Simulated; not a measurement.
Input, command and steps of a relaxation.

```yaml
crystal:
  lattice:
    - [-1.8293640559, 2.7374116739, 2.8078876409]
    - [1.8293640559, -2.7374116739, 2.8078876409]
    - [1.8293640559, 2.7374116739, -2.8078876409]
  atoms:
    - { symbol: Na, position: [0.574211173, 0.574211173, 0.0] }
    - { symbol: "N", position: [0.112021445, 0.112021445, 0.0] }
    - { symbol: O, position: [0.1843792111, -0.010116309, 0.1944955201] }
    - { symbol: O, position: [0.7953881709, -0.010116309, 0.8055044799] }
basis:
  ecutwfc: 420
kpoints:
  mp_grid: { grid: [8, 8, 8] }
hamiltonian:
  xc: pbe
  dispersion: d3bj
scf:
  occupations: { method: gaussian, width: 0.02 }
output:
  forces: true
  stress: true
  eigenvalues: true
relax:
  adjacent_minimum: "off"
  f_tol: 0.005
  max_steps: 50
  cell: { stress_tol: 0.05 }
```

```bash
dft run input.yaml --threads 1 --pin off --max-ram 2560MiB --backend cpu --events-out ev --progress --plain --runs-dir out
```

The calculation used DFT PBE+D3(BJ), scalar-relativistic, plane waves, PAW.

Of 11 frames 9 are shown, positions in Å and forces in eV/Å; the SCF threshold varies from step to step. Steps run on the plane waves of an earlier cell, with a Pulay correction in the pressure. The basis is chosen afresh for the last frame, the zero of the energies, and at times for earlier ones too; energy and pressure step there, also at an unchanged geometry. The mark taken_back stands on steps that the optimiser undid.

```xyz
4
Lattice="-1.8294 2.7374 2.8079 1.8294 -2.7374 2.8079 1.8294 2.7374 -2.8079" Properties=species:S:1:pos:R:3:forces:R:3 pbc="T T T" step=1 free_energy_over_end_meV_per_atom=2.95 pressure_GPa=-1.21
Na    0.0000    0.0000    3.2246    0.0000    0.0000   -0.0015
N     0.0000    0.0000    0.6291    0.0000    0.0000    0.0014
O     0.0000    1.0648   -0.0568    0.0000    0.0013    0.0000
O     0.0000    4.4100   -0.0568    0.0000   -0.0013    0.0000
4
Lattice="-1.8075 2.7228 2.7825 1.8075 -2.7228 2.7825 1.8075 2.7228 -2.7825" Properties=species:S:1:pos:R:3:forces:R:3 pbc="T T T" step=2 free_energy_over_end_meV_per_atom=-0.42 pressure_GPa=-0.44
Na    0.0000    0.0000    3.1962    0.0000    0.0000    0.0013
N     0.0000    0.0000    0.6273    0.0000    0.0000    0.0023
O     0.0000    1.0641   -0.0587    0.0000    0.0028   -0.0019
O     0.0000    4.3816   -0.0587    0.0000   -0.0028   -0.0019
4
Lattice="-1.7892 2.7145 2.7739 1.7892 -2.7145 2.7739 1.7892 2.7145 -2.7739" Properties=species:S:1:pos:R:3:forces:R:3 pbc="T T T" step=3 free_energy_over_end_meV_per_atom=-1.66 pressure_GPa=0.03
Na    0.0000    0.0000    3.1877    0.0000    0.0000    0.0029
N     0.0000    0.0000    0.6265    0.0000    0.0000    0.0052
O     0.0000    1.0636   -0.0597    0.0000    0.0005   -0.0040
O     0.0000    4.3654   -0.0597    0.0000   -0.0005   -0.0040
4
Lattice="-1.7864 2.7152 2.7768 1.7864 -2.7152 2.7768 1.7864 2.7152 -2.7768" Properties=species:S:1:pos:R:3:forces:R:3 pbc="T T T" step=4 free_energy_over_end_meV_per_atom=-1.68 pressure_GPa=0.02
Na    0.0000    0.0000    3.1917    0.0000    0.0000    0.0020
N     0.0000    0.0000    0.6266    0.0000    0.0000    0.0028
O     0.0000    1.0635   -0.0598    0.0000    0.0004   -0.0024
O     0.0000    4.3670   -0.0598    0.0000   -0.0004   -0.0024
4
Lattice="-1.7863 2.7153 2.7768 1.7863 -2.7153 2.7768 1.7863 2.7153 -2.7768" Properties=species:S:1:pos:R:3:forces:R:3 pbc="T T T" step=5 free_energy_over_end_meV_per_atom=-1.51 pressure_GPa=-0.36 taken_back
Na    0.0000    0.0000    3.1930    0.0000    0.0000    0.0048
N     0.0000    0.0000    0.6293    0.0000    0.0000   -0.2615
O     0.0000    1.0641   -0.0618    0.0000   -0.1037    0.1284
O     0.0000    4.3665   -0.0618    0.0000    0.1037    0.1284
4
Lattice="-1.7860 2.7154 2.7778 1.7860 -2.7154 2.7778 1.7860 2.7154 -2.7778" Properties=species:S:1:pos:R:3:forces:R:3 pbc="T T T" step=7 free_energy_over_end_meV_per_atom=0.13 pressure_GPa=-0.23
Na    0.0000    0.0000    3.1932    0.0000    0.0000    0.0009
N     0.0000    0.0000    0.6266    0.0000    0.0000    0.0017
O     0.0000    1.0635   -0.0599    0.0000    0.0011   -0.0013
O     0.0000    4.3674   -0.0599    0.0000   -0.0011   -0.0013
4
Lattice="-1.7724 2.7157 2.7745 1.7724 -2.7157 2.7745 1.7724 2.7157 -2.7745" Properties=species:S:1:pos:R:3:forces:R:3 pbc="T T T" step=8 free_energy_over_end_meV_per_atom=-0.45 pressure_GPa=0.00
Na    0.0000    0.0000    3.1907    0.0000    0.0000    0.0004
N     0.0000    0.0000    0.6262    0.0000    0.0000   -0.0007
O     0.0000    1.0632   -0.0607    0.0000   -0.0006    0.0002
O     0.0000    4.3683   -0.0607    0.0000    0.0006    0.0002
4
Lattice="-1.7724 2.7157 2.7745 1.7724 -2.7157 2.7745 1.7724 2.7157 -2.7745" Properties=species:S:1:pos:R:3:forces:R:3 pbc="T T T" step=9 free_energy_over_end_meV_per_atom=0.00 pressure_GPa=-0.03
Na    0.0000    0.0000    3.1907    0.0000    0.0000    0.0005
N     0.0000    0.0000    0.6262    0.0000    0.0000   -0.0004
O     0.0000    1.0632   -0.0607    0.0000   -0.0004   -0.0001
O     0.0000    4.3683   -0.0607    0.0000    0.0004   -0.0001
4
Lattice="-1.7700 2.7170 2.7733 1.7700 -2.7170 2.7733 1.7700 2.7170 -2.7733" Properties=species:S:1:pos:R:3:forces:R:3 pbc="T T T" step=11 free_energy_over_end_meV_per_atom=0.00 pressure_GPa=0.00
Na    0.0000    0.0000    3.1898    0.0000    0.0000   -0.0002
N     0.0000    0.0000    0.6260    0.0000    0.0000    0.0004
O     0.0000    1.0631   -0.0608    0.0000    0.0001   -0.0001
O     0.0000    4.3708   -0.0608    0.0000   -0.0001   -0.0001
```

The run took 2.3 min on 1 thread of Intel(R) Xeon(R) Platinum 8259CL CPU @ 2.50GHz (Skylake/Cascade Lake) (shared host), peak memory 0.47 GiB.